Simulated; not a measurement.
The system is NbRh.

```
CELL_PARAMETERS angstrom
4.51000 0.00000 0.00000
0.00000 2.81300 0.00000
0.00000 0.00000 4.80800
ATOMIC_POSITIONS crystal
Rh 0.75000 0.50000 0.32800
Rh 0.25000 0.50000 0.67200
Nb 0.75000 0.00000 0.81800
Nb 0.25000 0.00000 0.18200
```

Base run:

- Program: an electronic-structure code
- Functional: r2SCAN
- Potentials or basis: all-electron LAPW, scalar-relativistic
- Cutoff: 236 eV (chosen from the basis error)
- Basis error allowed: 0.002 eV/atom
- k mesh: 6 × 9 × 6
- Occupations: fermi-dirac, width 0.05 eV
- Spin: no spin polarisation

Its results: pressure 6.5 GPa; largest force 0.698 eV/Å.

**Question.** The run is repeated on the same cell with these changes: functional from r2SCAN to LDA. What comes out?

**Answer.** Pressure -3.4 GPa; largest force 0.648 eV/Å.

Of two timed runs behind this (inputs of 4 atoms), the shorter needed 58 s of wall time and the longer 64 s, on 2 threads of Arm Neoverse V2. The hosts were shared, so the times are rough. The program was a development build.
